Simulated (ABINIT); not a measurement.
# ZrSnTe (P4/nmm) in ABINIT: band structure with PBEsol

Aim: the band structure of ZrSnTe with PBEsol.

Program: ABINIT 10.8.3 (patched build). These are calculated values, not measurements. Logs are shortened: lines on timing, memory, paths and dates and some standing lists are left out, and cuts for length are marked. The log counts tension as positive stress, the text compression.

### Step 1. Starting point

Symmetry: P4/nmm, No. 129, tetragonal system. Conventional cell: a = 4.097 Å, b = 4.097 Å, c = 8.786 Å, α = 90.00°, β = 90.00°, γ = 90.00°. Around Te (site symmetry 4mm) lie 5 Zr at 3.07 to 3.13 Å. Sn (site symmetry -4m2) is surrounded by 4 Sn at 2.90 Å and 4 Zr at 3.09 Å. Zr (site symmetry 4mm) is surrounded by 5 Te at 3.07 to 3.13 Å and 4 Sn at 3.09 Å.

The cell comes from a database or a generator and needn't be the stable form of this composition.

### Step 2. Band structure, PBEsol

Contents of run.abi:

```
ndtset 2

pp_dirpath "./"
pseudos "Te.GGA_PBE-JTH.xml, Sn.GGA_PBE-JTH.xml, Zr.GGA_PBE-JTH.xml"

acell 3*1.0 Angstrom
rprim
     4.0970792600     0.0000000000     0.0000000000
     0.0000000000     4.0970792600     0.0000000000
     0.0000000000     0.0000000000     8.7858365800
ntypat 3
znucl 52 50 40
natom 6
typat 1 1 2 2 3 3
xred
     0.0000000000     0.5000000000     0.3805865400
     0.5000000000     0.0000000000     0.6194134600
     0.5000000000     0.5000000000     0.0000000000
     0.0000000000     0.0000000000     0.0000000000
     0.0000000000     0.5000000000     0.7364346300
     0.5000000000     0.0000000000     0.2635653700

ecut 598.650497 eV
pawecutdg 44.0
pawxcdev 0

ixc -116133

occopt 3
tsmear 0.05 eV

nstep 100

iomode 3
prtwf 0
prteig 0
prtebands 0
enunit 1
prtden1 1

kptopt1 1
ngkpt1 7 7 3
nshiftk1 1
shiftk1 0.0 0.0 0.0
nband1 39
tolvrs1 1.0e-9

iscf2 -2
getden2 1
nband2 45
nbdbuf2 4
tolwfr2 1.0e-11
kptopt2 -7
ndivsm2 8
prteig2 1
prtvol2 -3
kptbounds2
     0.0000000000     0.0000000000     0.0000000000
     0.0000000000     0.5000000000     0.0000000000
     0.5000000000     0.5000000000     0.0000000000
     0.0000000000     0.0000000000     0.0000000000
     0.0000000000     0.0000000000     0.5000000000
     0.0000000000     0.5000000000     0.5000000000
     0.5000000000     0.5000000000     0.5000000000
     0.0000000000     0.0000000000     0.5000000000
```

Potentials or basis: JTH PAW PBE v2.0.

On the command line:

```bash
$ mpirun --bind-to none -np 4 abinit run.abi > log 2>&1
```

run.abo:

```text
.Version 10.8.3 of ABINIT
 DATASET    1 : space group P4/n m m (#129); Bravais tP (primitive tetrag.)
================================================================================
 Values of the parameters that define the memory need for DATASET  1.
     intxc =       0    ionmov =       0      iscf =      17    lmnmax =      18
     lnmax =       6     mgfft =      72  mpssoang =       3    mqgrid =    4958
     natom =       6  nloc_mem =       2    nspden =       1   nspinor =       1
    nsppol =       1      nsym =      16    n1xccc =       1    ntypat =       3
    occopt =       3   xclevel =       2
       mpw =        4929          nfft =       93312          nkpt =          20
Pmy_natom=         2
 PAW method is used; the additional fine FFT grid is defined by:
   mgfftf=       100    nfftf =    230400
================================================================================
================================================================================

 DATASET    2 : space group P4/n m m (#129); Bravais tP (primitive tetrag.)
================================================================================
 Values of the parameters that define the memory need for DATASET  2.
     intxc =       0    ionmov =       0      iscf =      -2    lmnmax =      18
     lnmax =       6     mgfft =      72  mpssoang =       3    mqgrid =    4958
     natom =       6  nloc_mem =       2    nspden =       1   nspinor =       1
    nsppol =       1      nsym =      16    n1xccc =       1    ntypat =       3
    occopt =       3   xclevel =       2
       mpw =        4960          nfft =       93312          nkpt =         125
Pmy_natom=         2
 PAW method is used; the additional fine FFT grid is defined by:
   mgfftf=       100    nfftf =    230400
================================================================================
================================================================================

--------------------------------------------------------------------------------
------------- Echo of variables that govern the present computation ------------
--------------------------------------------------------------------------------
 -outvars: echo values of preprocessed input variables --------
            acell      1.8897261259E+00  1.8897261259E+00  1.8897261259E+00 Bohr
              amu      1.27600000E+02  1.18710000E+02  9.12240000E+01
             ecut      2.20000000E+01 Hartree
           enunit           1
           getden1          0
           getden2          1
             iscf1         17
             iscf2         -2
              ixc     -116133
           jdtset        1    2
           kptopt1          1
           kptopt2         -7
         kptrlatt        7    0    0      0    7    0      0    0    3
          kptrlen1     4.98084748E+01
          kptrlen2     3.00000000E+01
            natom           6
            nband1         39
            nband2         45
           nbdbuf1          0
           nbdbuf2          4
           ndtset           2
           ndivsm1          0
           ndivsm2          8
            ngfft          36      36      72
          ngfftdg          48      48     100
             nkpt1         20
             nkpt2        125
            nstep         100
             nsym          16
           ntypat           3
           occopt           3
        pawecutdg      4.40000000E+01 Hartree
         pawxcdev           0
        prtebands           0
           prteig1          0
           prteig2          1
           prtvol1          0
           prtvol2         -3
            prtwf           0
            rprim      4.0970792600E+00  0.0000000000E+00  0.0000000000E+00
[... 2172 lines left out ...]
  5.07E-12  9.10E-12  7.75E-12  1.80E-11  4.38E-05
 -1.7008E+00 -1.7008E+00 -8.9452E-01 -8.9452E-01 -8.9443E-01 -8.9443E-01
 -8.9216E-01 -8.9193E-01 -6.7471E-01 -6.6682E-01 -6.6143E-01 -6.5893E-01
 -6.5893E-01 -6.5215E-01 -6.5215E-01 -6.5162E-01 -6.4956E-01 -6.4419E-01
 -3.4868E-01 -3.0358E-01 -2.5414E-01 -7.3343E-02  4.4113E-03  8.4264E-03
  8.4264E-03  3.3241E-02  3.3241E-02  3.8312E-02  4.1341E-02  5.2140E-02
  8.6030E-02  8.6030E-02  1.4298E-01  1.4667E-01  1.4912E-01  1.5253E-01
  1.6756E-01  1.6756E-01  2.0528E-01  2.2496E-01  2.2496E-01  2.5439E-01
  2.6192E-01  2.7199E-01  3.5936E-01

--- !ResultsGS
iteration_state: {dtset: 2, }
comment   : Summary of ground state results
lattice_vectors:
- [  7.7423577,   0.0000000,   0.0000000, ]
- [  0.0000000,   7.7423577,   0.0000000, ]
- [  0.0000000,   0.0000000,  16.6028249, ]
lattice_lengths: [   7.74236,    7.74236,   16.60282, ]
lattice_angles: [ 90.000,  90.000,  90.000, ] # degrees, (23, 13, 12)
lattice_volume:   9.9524145E+02
convergence: {deltae:  0.000E+00, res2:  0.000E+00, residm:  9.996E-12, diffor:  0.000E+00, }
etotal    :  -2.51274984E+02
entropy   :   0.00000000E+00
fermie    :   1.27271733E-01
cartesian_stress_tensor: null
pressure_GPa: null
xred      :
- [  0.0000E+00,   5.0000E-01,   3.8059E-01, Te]
- [  5.0000E-01,   0.0000E+00,   6.1941E-01, Te]
- [  5.0000E-01,   5.0000E-01,   0.0000E+00, Sn]
- [  0.0000E+00,   0.0000E+00,   0.0000E+00, Sn]
- [  0.0000E+00,   5.0000E-01,   7.3643E-01, Zr]
- [  5.0000E-01,   0.0000E+00,   2.6357E-01, Zr]
cartesian_forces: null
force_length_stats: {min: null, max: null, mean: null, }
...

 Integrated electronic density in atomic spheres:
 ------------------------------------------------
 Atom  Sphere_radius  Integrated_density
    1        2.31107          3.14590027
    2        2.31107          3.14590027
    3        2.51086         12.08147031
    4        2.51086         12.08147031
    5        2.22030          8.96767422
    6        2.22030          8.96767422

================================================================================

 ----iterations are completed or convergence reached----

 Mean square residual over all n,k,spin=   62.940E-13; max=  99.964E-13
 reduced coordinates (array xred) for    6 atoms
       0.000000000000      0.500000000000      0.380586540000
       0.500000000000      0.000000000000      0.619413460000
       0.500000000000      0.500000000000      0.000000000000
       0.000000000000      0.000000000000      0.000000000000
       0.000000000000      0.500000000000      0.736434630000
       0.500000000000      0.000000000000      0.263565370000

 cartesian coordinates (angstrom) at end:
    1      0.00000000000000     2.04853963000000     3.34377114498763
    2      2.04853963000000     0.00000000000000     5.44206543501237
    3      2.04853963000000     2.04853963000000     0.00000000000000
    4      0.00000000000000     0.00000000000000     0.00000000000000
    5      0.00000000000000     2.04853963000000     6.47019431103277
    6      2.04853963000000     0.00000000000000     2.31564226896723
 length scales=  1.889726125908  1.889726125908  1.889726125908 bohr
              =  1.000000000000  1.000000000000  1.000000000000 angstroms
 Eigenvalues (   eV  ) for nkpt= 125  k points:
 kpt#   1, nband= 45, wtk=  1.00000, kpt=  0.0000  0.0000  0.0000 (reduced coord)
 -46.28101  -46.28074  -24.33999  -24.33999  -24.33980  -24.33980  -24.28027  -24.26714
 -18.35986  -18.14504  -17.99851  -17.93028  -17.93028  -17.74604  -17.74604  -17.73156
 -17.67544  -17.52939   -9.57241   -7.93039   -7.21137   -1.10495   -1.06062    0.07187
   0.21629    0.21629    0.95564    0.95564    1.62648    2.31042    2.31042    3.01106
   3.47151    3.59570    4.05549    4.15342    4.30570    4.30570    5.82770    6.58283
   6.58283    6.97356    7.34592    8.45437    8.71777
 kpt#   2, nband= 45, wtk=  1.00000, kpt=  0.0000  0.0294  0.0000 (reduced coord)
 -46.28100  -46.28072  -24.34044  -24.34029  -24.33994  -24.33977  -24.28019  -24.26714
 -18.35829  -18.14404  -17.99771  -17.92994  -17.92989  -17.74649  -17.74644  -17.73230
 -17.67602  -17.53140   -9.56625   -7.92816   -7.20456   -1.09932   -1.08458   -0.03692
   0.21771    0.22439    0.96147    1.03485    1.59844    2.28634    2.30731    3.01055
   3.50572    3.61233    4.02355    4.15870    4.28474    4.36796    5.86642    6.55715
   6.58403    6.98895    7.35322    8.44808    8.75395
 kpt#   3, nband= 45, wtk=  1.00000, kpt=  0.0000  0.0588  0.0000 (reduced coord)
 -46.28094  -46.28068  -24.34175  -24.34163  -24.33980  -24.33961  -24.27997  -24.26709
 -18.35358  -18.14105  -17.99533  -17.92891  -17.92873  -17.74784  -17.74763  -17.73453
[... 844 lines left out ...]
 kpt# 124, nband= 45, wtk=  1.00000, kpt=  0.0208  0.0208  0.5000 (reduced coord)
 -46.28091  -46.28081  -24.34130  -24.34127  -24.33896  -24.33891  -24.27679  -24.27056
 -18.35829  -18.14406  -17.99769  -17.93038  -17.92943  -17.74696  -17.74597  -17.73231
 -17.67602  -17.53140   -9.48231   -8.25562   -6.91244   -1.98915    0.00702    0.18116
   0.19994    0.86725    1.01237    1.05466    1.17796    1.44285    2.30570    2.33023
   3.92501    3.98093    4.08994    4.12160    4.55426    4.58537    5.54984    6.12905
   6.16197    6.95649    7.14350    7.40089    9.77467
 kpt# 125, nband= 45, wtk=  1.00000, kpt=  0.0000  0.0000  0.5000 (reduced coord)
 -46.28093  -46.28083  -24.34110  -24.34110  -24.33873  -24.33873  -24.27686  -24.27059
 -18.35986  -18.14506  -17.99849  -17.93028  -17.93028  -17.74604  -17.74604  -17.73156
 -17.67543  -17.52939   -9.48814   -8.26081   -6.91563   -1.99578    0.12004    0.22929
   0.22929    0.90452    0.90452    1.04252    1.12495    1.41879    2.34099    2.34099
   3.89073    3.99105    4.05783    4.15068    4.55942    4.55942    5.58592    6.12141
   6.12141    6.92230    7.12727    7.40128    9.77880

== END DATASET(S) ==============================================================
================================================================================

 -outvars: echo values of variables after computation  --------
            acell      1.8897261259E+00  1.8897261259E+00  1.8897261259E+00 Bohr
           etotal1    -2.5127498363E+02
            fcart1    -1.3585196896E-31 -1.0188897672E-31  1.3621758587E-03
                      -1.3585196896E-31 -1.0188897672E-31 -1.3621758587E-03
                      -1.3585196896E-31  7.1322283702E-31 -3.6140072419E-20
                       6.7925984478E-31 -3.0566693015E-31 -3.6140072450E-20
                      -1.3585196896E-31 -1.0188897672E-31 -3.2506666756E-04
                      -1.3585196896E-31 -1.0188897672E-31  3.2506666756E-04
            rprim      4.0970792600E+00  0.0000000000E+00  0.0000000000E+00
                       0.0000000000E+00  4.0970792600E+00  0.0000000000E+00
                       0.0000000000E+00  0.0000000000E+00  8.7858365800E+00
           strten1     1.0973002759E-04  1.0973002759E-04  1.0592344394E-04
                       0.0000000000E+00  0.0000000000E+00  0.0000000000E+00
           xangst      0.0000000000E+00  2.0485396300E+00  3.3437711450E+00
                       2.0485396300E+00  0.0000000000E+00  5.4420654350E+00
                       2.0485396300E+00  2.0485396300E+00  0.0000000000E+00
                       0.0000000000E+00  0.0000000000E+00  0.0000000000E+00
                       0.0000000000E+00  2.0485396300E+00  6.4701943110E+00
                       2.0485396300E+00  0.0000000000E+00  2.3156422690E+00
             xred      0.0000000000E+00  5.0000000000E-01  3.8058654000E-01
                       5.0000000000E-01  0.0000000000E+00  6.1941346000E-01
                       5.0000000000E-01  5.0000000000E-01  0.0000000000E+00
                       0.0000000000E+00  0.0000000000E+00  0.0000000000E+00
                       0.0000000000E+00  5.0000000000E-01  7.3643463000E-01
                       5.0000000000E-01  0.0000000000E+00  2.6356537000E-01
 Calculation completed.
```

Run time: 5.3 min. Hardware: 4 MPI ranks of Arm Neoverse V2, shared host; peak memory 0.96 GiB.

Results:

| Property | Result |
| --- | --- |
| Free energy | -6837.5406 eV |
| Pressure | -3.2 GPa |
| Largest force | 0.070 eV/Å |
| Band gap along the path | none (metal or under the smearing width) |
| Valence electrons inside the program's atomic spheres | Te 3.15; Sn 12.08; Zr 8.97 |

Forces on the atoms (eV/Å):
```
Te   0.000  0.000  0.070
Te   0.000  0.000 -0.070
Sn   0.000  0.000  0.000
Sn   0.000  0.000  0.000
Zr   0.000  0.000 -0.017
Zr   0.000  0.000  0.017
```

Levels at the corners of the path, in eV from the Fermi level:
```csv
point,band 29,band 30,band 31,band 32,band 33,band 34,band 35,band 36
Γ,-1.84,-1.15,-1.15,-0.45,0.01,0.13,0.59,0.69
X,-1.47,-1.47,-0.61,-0.61,0.60,0.60,1.42,1.42
M,-3.13,-3.13,-1.91,-1.91,1.75,1.75,1.76,1.76
Γ,-1.84,-1.15,-1.15,-0.45,0.01,0.13,0.59,0.69
Z,-2.34,-2.04,-1.12,-1.12,0.43,0.53,0.59,0.69
R,-1.36,-1.36,-0.31,-0.31,0.84,0.84,1.41,1.41
A,-2.88,-2.88,-2.10,-2.10,1.19,1.19,1.75,1.75
Z,-2.34,-2.04,-1.12,-1.12,0.43,0.53,0.59,0.69
```

Caveat: the PAW data sets were made with another functional, which shifts forces and pressure a little; spin-orbit coupling is left out, which moves the levels of the heavy elements.

### Step 3. The reference run

An earlier run on the cell as given: functional PBEsol; potentials or basis JTH PAW PBE v2.0; cutoff 599 eV; k mesh 7 × 7 × 3; occupations fermi-dirac, width 0.05 eV; no spin polarisation.

* Pressure: -3.2 GPa
* Largest force: 0.070 eV/Å
* Band gap on the k mesh: 0.06 eV, indirect (least direct gap 0.41 eV)
* Valence electrons inside the program's atomic spheres: Te 3.15; Sn 12.08; Zr 8.97
